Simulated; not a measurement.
ZrB2, one structure, two calculations

Cell: a COD entry, whose atoms a relaxation with PBE at fixed cell left in place.

```cif
data_structure
_symmetry_space_group_name_H-M 'P 1'
_symmetry_Int_Tables_number 1
_cell_length_a 3.1700
_cell_length_b 3.1700
_cell_length_c 3.5330
_cell_angle_alpha 90.000
_cell_angle_beta 90.000
_cell_angle_gamma 120.000
_cell_volume 30.75
loop_
_atom_site_label
_atom_site_type_symbol
_atom_site_fract_x
_atom_site_fract_y
_atom_site_fract_z
_atom_site_occupancy
Zr1 Zr 0.00000 0.00000 0.00000 1
B2 B 0.33333 0.66667 0.50000 1
B3 B 0.66667 0.33333 0.50000 1
```

Atoms are numbered from 1 in the order listed; like atoms form one site, named after its first atom.

First run. Level of theory: DFT, PBE, plane waves and PAW, scalar-relativistic, 420 eV cutoff, Γ-centred 17×17×13 k-points, Fermi–Dirac smearing 0.05 eV.

| site | atom | V_zz (10²¹ V/m²) | η |
| --- | --- | --- | --- |
| Zr | 1 | 4.54 | 0.00 |
| B | 2 | 0.058 | 0.00 |

Second run. The same atoms and settings, except that the functional is r2SCAN and the cutoff is 500 eV.

(1) Given the first result, estimate the second.

## Answers

(1) 

```tsv
site	atom	V_zz	η	change of V_zz
Zr	1	4.15	0.00	-0.39
B	2	0.058	0.00	0.00
```

The largest change of V_zz is on Zr, from 4.54 to 4.15. In per cent, |V_zz| changes by -9 on Zr (all sites that start above 2).

With no gap above 0.1 eV, as in a metal, the gradients can converge slowly in k. Without spin–orbit coupling (the program notes it for Zr) the gradients can shift by some per cent, and by up to a factor of two, as the program warns.

Timing: of two timed runs behind this (inputs of 3 atoms), the shorter took 2.3 s of wall time and the longer 4 s, on 4 threads of Intel Xeon Platinum 8375C (Ice Lake). Launch command: `dft run input.yaml --threads 4 --pin off --max-ram 10240MiB --backend cpu --events-out ev --progress --plain --runs-dir out`. The hosts were shared with other jobs. The program was a development build.
